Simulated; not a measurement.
# MnAu2 (I4/mmm): notebook

One crystal, MnAu2, is run at these levels: LDA; tasks: single point, equation of state.

Program: an electronic-structure code. These are calculated values, not measurements. Logs are shortened: lines on timing, memory, paths and dates and some standing lists are left out, and cuts for length are marked.

## 1. The structure

It takes space group I4/mmm (No. 139, tetragonal). The conventional cell has a = 3.363 Å, b = 3.363 Å, c = 8.592 Å, α = 90.00°, β = 90.00°, γ = 90.00°. Around Au (site symmetry 4mm) lie 5 Au at 2.58 to 2.93 Å and 4 Mn at 2.70 Å. Mn (site symmetry 4/mmm) has 10 Au at 2.70 to 3.01 Å as nearest neighbours.

## 2. Single point, LDA, collinear spin, ferromagnetic start, 15.22 Å³/atom (volume scaled by 0.94)

The input, input.yaml:

```yaml
crystal:
  lattice:
    - [-1.6471740418, 1.6471740418, 4.208301923]
    - [1.6471740418, -1.6471740418, 4.208301923]
    - [1.6471740418, 1.6471740418, -4.208301923]
  atoms:
    - { symbol: Au, position: [0.65, 0.65, 0.0] }
    - { symbol: Au, position: [0.35, 0.35, 0.0] }
    - { symbol: Mn, position: [0.0, 0.0, 0.0], spin: 4.0 }
kpoints:
  mp_grid: { grid: [11, 11, 11] }
scf:
  occupations: { method: fermi_dirac, width: 0.05 }
hamiltonian:
  xc: lda
  pseudopotentials: { kind: all_electron, lapw: { basis_error: 0.002 } }
magnetization:
  spin_polarized: true
output:
  forces: true
  stress: true
  eigenvalues: true
```

Potentials or basis: all-electron LAPW, scalar-relativistic.

Launch:

```console
dft run input.yaml --threads 4 --pin off --max-ram 12288MiB --backend cpu --events-out ev --progress --plain --runs-dir out
```

Log:

```text
Warning: RAYON_NUM_THREADS=4 ignored (pool sized by the plan → 4); use --threads N
LAPW: plane waves up to 9.075 Å⁻¹, error target 2.0e-3 eV per atom; small_component_spin mean_spin; Mn in spheres of 1.262 Å, 15 of its electrons in bands, Dirac shells []; Au in spheres of 1.262 Å, 43 of its electrons in bands, Dirac shells [] (how accurate: hamiltonian.pseudopotentials.lapw.basis_error, Limitations)
Engine: dft, aarch64-unknown-linux-gnu
Pseudopotentials: kind: all_electron
Pseudopotential: Au, LAPW, valence charge 43, lapw/all_electron/scalar/gaussian/Au, Koelling and Harmon's equation, gaussian nucleus
Pseudopotential: Mn, LAPW, valence charge 15, lapw/all_electron/scalar/gaussian/Mn, Koelling and Harmon's equation, gaussian nucleus
Functional definition: SPW92
  exchange = slater_x
  correlation = pw_c
Crystal: 3 atoms, lattice volume = 45.672 Å³
Basis set: ecut = 313.7390435635789 eV, 577 PW (Γ), FFT grids on a1+a3, a2+a3, a3, exchange–correlation at level 2
Bands: 63, of which v1, the nominal top of the filled ones, is band 51 counted from 1 (50 counted from 0)
Symmetry: 16 space group operations
Space group: I4/mmm (ITA 139), of the structure as read, at distance tolerance 3.6e-5 Å
Magnetic group: BNS 139.531 (UNI 1191), of the structure as read, at distance tolerance 3.6e-5 Å
k-points: 126 of 1331
Non-local potential: Au, projectors of the file, none
Non-local potential: Mn, projectors of the file, none
Initial density: superposition of atomic densities (chi_scale 0.1, normalization cell, long waves kept (reshape's long-wave potential 0.00 eV rms))
Starting moments: Σ|m| = 4 μB on 1 of 3 sites
Initial wavefunctions: plane waves of lowest kinetic energy (no species holds an atomic orbital)
Functional: x = slater, c = lda
iter 1 solved again at ethr=4.40e-3 eV; its pass at ethr=1.00e-1 eV (dr2=4.45e0 eV) is discarded
SCF iter   1: F=—  HF=-1065353.565693 eV  |F-HF|=—  |Δ(HF+E_count)|=         —  Δρ=4.50e-2 (↑2.80e-2 ↓4.50e-2)  dr2=4.45e0  dr2_m=4.60e-2  M=3.648 μB ∫|m|=3.753 μB  β_m=0.30  ethr=4.40e-3  ⟨swp⟩=2.0  Hψ=98788  notcnv=0
Mixer restart at iter 1: flushing history
preconditioner: auto → Kerker (q_TF=auto, 3.114 Å⁻¹)  [metal: Δε(μ)=0.001 eV  Ē_g=12.797 eV  σ=0.050 eV  W_gap=0.00  n_scr=32 (ndim 8)  ℏωp=29.6 eV  f_vac=0.000  D(μ)=1.41/eV (n_scr^D=10)]
spin=Collinear: Kerker preconditioning applied to the charge; magnetization (m = ρ↑ − ρ↓) channel mixes plain (no charge-response kernel on spin).
SCF iter   2: F=—  HF=-1065352.014925 eV  |F-HF|=—  |Δ(HF+E_count)|=    1.55e0  Δρ=1.67e-2 (↑1.11e-2 ↓1.67e-2)  dr2=6.66e-1  dr2_m=3.97e-3  M=3.813 μB ∫|m|=3.939 μB  β_m=0.32  ethr=4.40e-3  ⟨swp⟩=2.0  Hψ=45427  notcnv=0
SCF iter   3: F=—  HF=-1065351.844843 eV  |F-HF|=—  |Δ(HF+E_count)|=         —  Δρ=1.16e-2 (↑8.65e-3 ↓1.16e-2)  dr2=4.31e-1  dr2_m=1.49e-3  M=3.828 μB ∫|m|=3.968 μB  β_m=0.41  ethr=6.59e-4  ⟨swp⟩=2.0  Hψ=47496  notcnv=0
the basis was enlarged: its passes take 978.7 KiB over the memory plan, 4 of 4 planned eigensolver slots
SCF iter   4: F=—  HF=-1065351.766222 eV  |F-HF|=—  |Δ(HF+E_count)|=   7.86e-2  Δρ=6.20e-3 (↑5.34e-3 ↓6.20e-3)  dr2=1.53e-1  dr2_m=2.50e-4  M=3.831 μB ∫|m|=3.986 μB  β_m=0.55  ethr=4.26e-4  ⟨swp⟩=2.0  Hψ=45457  notcnv=0
SCF iter   5: F=—  HF=-1065351.735974 eV  |F-HF|=—  |Δ(HF+E_count)|=   3.02e-2  Δρ=2.15e-3 (↑2.15e-3 ↓1.60e-3)  dr2=1.54e-2  dr2_m=1.10e-4  M=3.836 μB ∫|m|=4.007 μB  β_m=0.63  ethr=1.52e-4  ⟨swp⟩=2.0  Hψ=46487  notcnv=0
iter 6 solved again at ethr=6.79e-7 eV; its pass at ethr=1.53e-5 eV (dr2=6.86e-4 eV) is discarded
SCF iter   6: F=—  HF=-1065351.732550 eV  |F-HF|=—  |Δ(HF+E_count)|=   3.42e-3  Δρ=8.27e-4 (↑7.41e-4 ↓8.27e-4)  dr2=6.86e-4  dr2_m=5.75e-5  M=3.836 μB ∫|m|=4.010 μB  β_m=0.69  ethr=6.79e-7  ⟨swp⟩=2.0  Hψ=76729  notcnv=0
SCF iter   7: F=—  HF=-1065351.732781 eV  |F-HF|=—  |Δ(HF+E_count)|=   2.32e-4  Δρ=3.39e-4 (↑3.35e-4 ↓3.39e-4)  dr2=1.38e-4  dr2_m=9.19e-6  M=3.839 μB ∫|m|=4.012 μB  β_m=0.85  ethr=6.79e-7  ⟨swp⟩=2.0  Hψ=44779  notcnv=0
SCF iter   8: F=—  HF=-1065351.732770 eV  |F-HF|=—  |Δ(HF+E_count)|=   1.10e-5  Δρ=7.25e-5 (↑7.07e-5 ↓7.25e-5)  dr2=1.33e-5  dr2_m=2.12e-9  M=3.840 μB ∫|m|=4.012 μB  β_m=0.79  ethr=1.37e-7  ⟨swp⟩=2.0  Hψ=44779  notcnv=0
SCF iter   9: F=—  HF=-1065351.732766 eV  |F-HF|=—  |Δ(HF+E_count)|=   4.17e-6  Δρ=3.92e-5 (↑3.82e-5 ↓3.92e-5)  dr2=2.54e-6  dr2_m=2.22e-8  M=3.840 μB ∫|m|=4.012 μB  β_m=0.89  ethr=1.32e-8  ⟨swp⟩=2.0  Hψ=44781  notcnv=0
SCF iter  10: F=—  HF=-1065351.732766 eV  |F-HF|=—  |Δ(HF+E_count)|=   3.28e-7  Δρ=1.54e-5 (↑1.54e-5 ↓1.54e-5)  dr2=4.34e-7  dr2_m=1.22e-10  M=3.840 μB ∫|m|=4.012 μB  β_m=0.91  ethr=2.52e-9  ⟨swp⟩=2.0  Hψ=44779  notcnv=0
SCF iter  11: F=—  HF=-1065351.732766 eV  |F-HF|=—  |Δ(HF+E_count)|=   1.62e-7  Δρ=1.29e-5 (↑1.04e-5 ↓1.29e-5)  dr2=4.61e-7  dr2_m=1.63e-9  M=3.840 μB ∫|m|=4.012 μB  β_m=0.67  ethr=4.29e-10  ⟨swp⟩=2.4  Hψ=44897  notcnv=0
SCF iter  12: F=—  HF=-1065351.732766 eV  |F-HF|=—  |Δ(HF+E_count)|=   2.81e-7  Δρ=6.06e-6 (↑4.77e-6 ↓6.06e-6)  dr2=9.61e-8  dr2_m=4.12e-10  M=3.840 μB ∫|m|=4.012 μB  β_m=0.84  ethr=4.29e-10  ⟨swp⟩=2.0  Hψ=44779  notcnv=0
SCF iter  13: F=—  HF=-1065351.732766 eV  |F-HF|=—  |Δ(HF+E_count)|=   4.31e-8  Δρ=1.44e-6 (↑1.44e-6 ↓1.32e-6)  dr2=5.18e-9  dr2_m=5.61e-12  M=3.840 μB ∫|m|=4.012 μB  β_m=0.84  ethr=9.51e-11  ⟨swp⟩=2.0  Hψ=44779  notcnv=0
SCF iter  14: F=-1065351.732766 eV  HF=-1065351.732766 eV  |F-HF|=9.31e-10  |Δ(HF+E_count)|=   7.45e-9  Δρ=5.41e-7 (↑4.83e-7 ↓5.41e-7)  dr2=7.47e-10  dr2_m=9.55e-13  M=3.840 μB ∫|m|=4.012 μB  ethr=1.20e-11 (applied; sched 5.13e-12)  ⟨swp⟩=2.0  Hψ=44779  notcnv=0
SCF 1 converged in 14 iterations: F = -1065351.732766 eV  dr2 = 7.47e-10
SCF converged after 14 iterations
Magnetization: 3.8400 μB (52.4200 up, 48.5800 down)
Absolute magnetization: 4.0116 μB (∫|ρ↑−ρ↓|)
Spin contamination: 0.1438 ħ² per cell (⟨S²⟩ above its minimum at these occupations)
Per-site moments (μB) at R_I (Å): [(0.08589849413423423, 1.2624905580874153), (0.08589849413423423, 1.2624905580874153), (3.626169488824095, 1.2624905580874153)]
Free energy (F): -1065351.732766 eV
Harris-Foulkes:  -1065351.732766 eV  (|F-HF|=9.31e-10)
Internal energy: -1065351.724889 eV  (E = F + TS)
E sigma→0 (E₀):  -1065351.728827 eV
Entropy (-TS):   -0.007877 eV (-2.626 meV/atom)
Fermi energy:    23.821385 eV
--- Per-component energies (eV) ---
  E_band       = -7961.440759
  E_kinetic    = 1209928.642134
  E_xc         = -20624.360593
  E_electrostatic = -2254656.006429  (all electrons and nuclei)
  E_smearing   = -0.007877  (= −TS)
  E_closure    = 0.000000  (closes the sum)
  E_atoms      = -1065332.566372  (free atoms, spherical and without spin; not in F)
  Σ components = -1065351.732766   (vs F -1065351.732766, Δ=0.00e0)
  Basis errors (estimates in eV, not in F): energy 4.8e-4 per atom: plane waves 4.3e-4 (2.3e-4 summed), levels above the bands 1.8e-145, relativity 1.3e-8, radial functions 4.6e-5, core shells 9.6e-7; eigenvalues (radial functions only) 1.7e-6; not estimated: angular momenta, meshes, grids; target (lapw.basis_error) 2.0e-3; muffin-tin radii Mn 1.262 Å, Au 1.262 Å
--- Forces (eV/Å), atoms counted from 1 ---
  atom   1  Au     0.00000000     0.00000000     2.48138698
  atom   2  Au    -0.00000000     0.00000000    -2.48138698
  atom   3  Mn    -0.00000000     0.00000000     0.00000000
  max |Σ_I F_I| component: 1.33e-15 eV/Å
--- Stress (GPa, compression-positive) ---
        2.418006      -0.000000      -0.000000
       -0.000000       2.418006      -0.000000
       -0.000000      -0.000000      14.195984
  P = ⅓ Tr σ = 6.3440 GPa (63.440 kbar)
--- Band table (eV; the first three rows and the last of 252) ---
  k-point 0 ↑: bands = ["-299.2745", "-299.2745", "-299.2585", "-299.2585", "-299.2585", "-299.2585", "-299.2568", "-299.2568", "-299.2470", "-299.2470", "-82.4408", "-82.4178", "-56.5016", "-55.5072", "-55.5062", "-55.5043", "-55.5043", "-55.5035", "-55.5035", "-55.4979", "-55.4955", "-55.4888", "-55.4888", "-55.4885", "-55.4885", "-55.4870", "-55.4869", "-33.9715", "-33.7336", "-33.7336", "-33.6947", "-33.6947", "-33.6474", "-25.6314", "-25.6314", "-25.5741", "13.5597", "17.6471", "17.6491", "17.9154", "18.0154", "18.3783", "18.9937", "18.9937", "19.3293", "19.3293", "20.4980", "20.6683", "21.4714", "21.4714", "22.0614", "22.5488", "26.1416", "27.2767", "33.4404", "33.4404", "33.8266", "33.8266", "34.8825", "35.9790", "36.7498", "38.4621", "40.4027"]
  k-point 1 ↑: bands = ["-299.2745", "-299.2745", "-299.2585", "-299.2585", "-299.2585", "-299.2585", "-299.2568", "-299.2568", "-299.2470", "-299.2470", "-82.4404", "-82.4181", "-56.5014", "-55.5072", "-55.5062", "-55.5043", "-55.5043", "-55.5035", "-55.5035", "-55.4979", "-55.4955", "-55.4888", "-55.4888", "-55.4885", "-55.4885", "-55.4870", "-55.4869", "-33.9698", "-33.7360", "-33.7329", "-33.7009", "-33.6956", "-33.6463", "-25.6333", "-25.6328", "-25.5736", "13.8329", "17.7156", "17.7704", "17.8616", "17.9704", "18.3763", "18.6206", "19.1641", "19.2335", "19.3119", "20.1885", "20.8329", "21.4938", "21.9313", "22.0290", "22.6541", "26.4247", "27.5262", "31.6054", "32.0048", "32.5773", "33.1132", "37.4301", "37.6250", "37.6351", "39.0993", "39.6131"]
  k-point 2 ↑: bands = ["-299.2745", "-299.2745", "-299.2585", "-299.2585", "-299.2585", "-299.2585", "-299.2568", "-299.2568", "-299.2470", "-299.2470", "-82.4393", "-82.4188", "-56.5010", "-55.5071", "-55.5063", "-55.5042", "-55.5042", "-55.5035", "-55.5035", "-55.4979", "-55.4955", "-55.4889", "-55.4888", "-55.4886", "-55.4885", "-55.4870", "-55.4869", "-33.9643", "-33.7425", "-33.7291", "-33.7185", "-33.6980", "-33.6452", "-25.6378", "-25.6363", "-25.5726", "14.5786", "17.5535", "17.7963", "17.9094", "18.0881", "18.2853", "18.5204", "18.7364", "19.2793", "19.5420", "20.3356", "20.9348", "21.5385", "21.9614", "22.4179", "22.6614", "27.2930", "28.1880", "29.4874", "30.3702", "31.0564", "31.6261", "37.0602", "39.2215", "39.6524", "40.3954", "40.5258"]
  k-point 125 ↓: bands = ["-299.2610", "-299.2610", "-299.2463", "-299.2463", "-299.2463", "-299.2463", "-299.2446", "-299.2446", "-299.2342", "-299.2342", "-82.3647", "-82.3582", "-55.4895", "-55.4889", "-55.4863", "-55.4863", "-55.4860", "-55.4860", "-55.4808", "-55.4787", "-55.4716", "-55.4716", "-55.4710", "-55.4710", "-55.4703", "-55.4698", "-52.7247", "-33.8287", "-33.6836", "-33.6827", "-33.6393", "-33.5945", "-33.5928", "-21.9519", "-21.9500", "-21.9342", "16.0455", "16.4829", "16.7213", "17.0419", "18.0267", "18.2173", "19.1059", "19.4320", "19.8803", "20.7616", "20.8192", "21.5506", "24.4566", "25.0022", "25.0491", "25.1744", "25.3454", "28.3221", "29.5384", "35.1123", "35.8711", "37.8090", "38.6737", "39.0944", "40.3437", "40.6000", "41.5317"]
```

Wall time 65 s (4 threads of Arm Neoverse V2, shared host); peak memory 1.5 GiB.

Results:

| Property | Result |
| --- | --- |
| Free energy | -1065351.7328 eV |
| Pressure | 6.3 GPa |
| Largest force | 2.481 eV/Å |
| Band gap on the k mesh | none (metal or under the smearing width) |
| Net moment | 3.84 μB per cell |
| Absolute moment | 4.01 μB per cell |
| Site moments | Au +0.09; Mn +3.63 μB |

Caveat: forces of over 1 eV/Å show positions far from the minimum, so gaps and moduli don't describe the material at rest.

## 3. Single point, LDA, collinear spin, ferromagnetic start, 15.55 Å³/atom (volume scaled by 0.96)

input.yaml: that of step 2 with these lines changed.

```diff
@@ -2,5 +2,5 @@
   lattice:
-    - [-1.6471740418, 1.6471740418, 4.208301923]
-    - [1.6471740418, -1.6471740418, 4.208301923]
-    - [1.6471740418, 1.6471740418, -4.208301923]
+    - [-1.6587742412, 1.6587742412, 4.2379388285]
+    - [1.6587742412, -1.6587742412, 4.2379388285]
+    - [1.6587742412, 1.6587742412, -4.2379388285]
   atoms:
```

Potentials or basis: all-electron LAPW, scalar-relativistic.

Launch:

```console
dft run input.yaml --threads 4 --pin off --max-ram 12288MiB --backend cpu --events-out ev --progress --plain --runs-dir out
```

Run time: 63 s. Hardware: 4 threads of Arm Neoverse V2, shared host; peak memory 1.5 GiB.

Results (log left out):

| Property | Result |
| --- | --- |
| Free energy | -1065351.7589 eV |
| Pressure | 2.4 GPa |
| Largest force | 2.252 eV/Å |
| Band gap on the k mesh | none (metal or under the smearing width) |
| Net moment | 3.87 μB per cell |
| Absolute moment | 4.05 μB per cell |
| Site moments | Au +0.08; Mn +3.67 μB |

Caveat: forces of over 1 eV/Å show positions far from the minimum, so gaps and moduli don't describe the material at rest.

## 4. Single point, LDA, collinear spin, ferromagnetic start, 15.87 Å³/atom (volume scaled by 0.98)

input.yaml: that of step 3 with these lines changed.

```diff
@@ -2,5 +2,5 @@
   lattice:
-    - [-1.6587742412, 1.6587742412, 4.2379388285]
-    - [1.6587742412, -1.6587742412, 4.2379388285]
-    - [1.6587742412, 1.6587742412, -4.2379388285]
+    - [-1.6702144251, 1.6702144251, 4.2671669165]
+    - [1.6702144251, -1.6702144251, 4.2671669165]
+    - [1.6702144251, 1.6702144251, -4.2671669165]
   atoms:
```

Launch:

```console
dft run input.yaml --threads 4 --pin off --max-ram 12288MiB --backend cpu --events-out ev --progress --plain --runs-dir out
```

Run time: 62 s. Hardware: 4 threads of Arm Neoverse V2, shared host; peak memory 1.5 GiB.

The run converged. Its results:

```
Free energy            : -1065351.7624 eV
Pressure               : -1.1 GPa
Largest force          : 2.039 eV/Å
Band gap on the k mesh : none (metal or under the smearing width)
Net moment             : 3.91 μB per cell
Absolute moment        : 4.09 μB per cell
Site moments           : Au +0.08; Mn +3.71 μB
```

Caveat: forces of over 1 eV/Å show positions far from the minimum, so gaps and moduli don't describe the material at rest.

## 5. Single point, LDA, collinear spin, ferromagnetic start, 16.20 Å³/atom

input.yaml: that of step 4 with these lines changed.

```diff
@@ -2,5 +2,5 @@
   lattice:
-    - [-1.6702144251, 1.6702144251, 4.2671669165]
-    - [1.6702144251, -1.6702144251, 4.2671669165]
-    - [1.6702144251, 1.6702144251, -4.2671669165]
+    - [-1.6815, 1.6815, 4.296]
+    - [1.6815, -1.6815, 4.296]
+    - [1.6815, 1.6815, -4.296]
   atoms:
```

Launch:

```console
dft run input.yaml --threads 4 --pin off --max-ram 12288MiB --backend cpu --events-out ev --progress --plain --runs-dir out
```

Wall time 66 s (4 threads of Arm Neoverse V2, shared host); peak memory 1.5 GiB.

It converged, with:

```yaml
Free_energy: -1065351.7461 eV
Pressure: -4.2 GPa
Largest_force: 1.843 eV/Å
Band_gap_on_the_k_mesh: none (metal or under the smearing width)
Net_moment: 3.95 μB per cell
Absolute_moment: 4.13 μB per cell
Site_moments: Au +0.07; Mn +3.76 μB
```

Caveat: forces of over 1 eV/Å show positions far from the minimum, so gaps and moduli don't describe the material at rest.

## 6. Single point, LDA, collinear spin, ferromagnetic start, 16.52 Å³/atom (volume scaled by 1.02)

input.yaml: that of step 5 with these lines changed.

```diff
@@ -2,5 +2,5 @@
   lattice:
-    - [-1.6815, 1.6815, 4.296]
-    - [1.6815, -1.6815, 4.296]
-    - [1.6815, 1.6815, -4.296]
+    - [-1.6926360861, 1.6926360861, 4.3244511603]
+    - [1.6926360861, -1.6926360861, 4.3244511603]
+    - [1.6926360861, 1.6926360861, -4.3244511603]
   atoms:
```

Potentials or basis: all-electron LAPW, scalar-relativistic.

Launch:

```console
dft run input.yaml --threads 4 --pin off --max-ram 12288MiB --backend cpu --events-out ev --progress --plain --runs-dir out
```

It took 62 s on 4 threads of Arm Neoverse V2, shared host; peak memory 1.5 GiB.

The run converged. Its results:

| Quantity | Value |
| --- | --- |
| Free energy | -1065351.7126 eV |
| Pressure | -6.8 GPa |
| Largest force | 1.662 eV/Å |
| Band gap on the k mesh | none (metal or under the smearing width) |
| Net moment | 3.98 μB per cell |
| Absolute moment | 4.16 μB per cell |
| Site moments | Au +0.07; Mn +3.80 μB |

Caveat: forces of over 1 eV/Å show positions far from the minimum, so gaps and moduli don't describe the material at rest.

## 7. Single point, LDA, collinear spin, ferromagnetic start, 16.84 Å³/atom (volume scaled by 1.04)

input.yaml: that of step 6 with these lines changed.

```diff
@@ -2,5 +2,5 @@
   lattice:
-    - [-1.6926360861, 1.6926360861, 4.3244511603]
-    - [1.6926360861, -1.6926360861, 4.3244511603]
-    - [1.6926360861, 1.6926360861, -4.3244511603]
+    - [-1.7036275375, 1.7036275375, 4.3525327988]
+    - [1.7036275375, -1.7036275375, 4.3525327988]
+    - [1.7036275375, 1.7036275375, -4.3525327988]
   atoms:
```

Launch:

```console
dft run input.yaml --threads 4 --pin off --max-ram 12288MiB --backend cpu --events-out ev --progress --plain --runs-dir out
```

It took 60 s on 4 threads of Arm Neoverse V2, shared host; peak memory 1.5 GiB.

The run converged. Its results:

```
Free energy            : -1065351.6641 eV
Pressure               : -9.1 GPa
Largest force          : 1.495 eV/Å
Band gap on the k mesh : none (metal or under the smearing width)
Net moment             : 4.02 μB per cell
Absolute moment        : 4.20 μB per cell
Site moments           : Au +0.07; Mn +3.84 μB
```

Caveat: forces of over 1 eV/Å show positions far from the minimum, so gaps and moduli don't describe the material at rest.

## 8. Single point, LDA, collinear spin, ferromagnetic start, 17.17 Å³/atom (volume scaled by 1.06)

input.yaml: that of step 7 with these lines changed.

```diff
@@ -2,5 +2,5 @@
   lattice:
-    - [-1.7036275375, 1.7036275375, 4.3525327988]
-    - [1.7036275375, -1.7036275375, 4.3525327988]
-    - [1.7036275375, 1.7036275375, -4.3525327988]
+    - [-1.7144789609, 1.7144789609, 4.3802566851]
+    - [1.7144789609, -1.7144789609, 4.3802566851]
+    - [1.7144789609, 1.7144789609, -4.3802566851]
   atoms:
```

Launch:

```console
dft run input.yaml --threads 4 --pin off --max-ram 12288MiB --backend cpu --events-out ev --progress --plain --runs-dir out
```

Wall time 60 s (4 threads of Arm Neoverse V2, shared host); peak memory 1.5 GiB.

The run converged. Its results:

- Free energy: -1065351.6025 eV
- Pressure: -11.1 GPa
- Largest force: 1.340 eV/Å
- Band gap on the k mesh: none (metal or under the smearing width)
- Net moment: 4.06 μB per cell
- Absolute moment: 4.24 μB per cell
- Site moments: Au +0.07; Mn +3.88 μB

Caveat: forces of over 1 eV/Å show positions far from the minimum, so gaps and moduli don't describe the material at rest.

## 9. Equation of state, LDA, collinear spin, ferromagnetic start

Potentials or basis: all-electron LAPW, scalar-relativistic.

No new run: the results of the series are fitted here.

Results:

| Quantity | Value |
| --- | --- |
| Equilibrium volume | 15.76 Å³/atom |
| Bulk modulus at fixed shape and positions | 166 GPa |
| Pressure derivative of the bulk modulus | 5.6 |

Energy against volume, from the lowest point:
| volume (Å³/atom) | energy (meV/atom) |
| --- | --- |
| 15.224 | 9.87 |
| 15.548 | 1.17 |
| 15.872 | 0.00 |
| 16.196 | 5.42 |
| 16.520 | 16.59 |
| 16.843 | 32.77 |
| 17.167 | 53.31 |

Caveat: the cell was scaled at fixed shape and fractional positions, which overstates the stiffness of a crystal with free parameters, most of all of layers and chains.
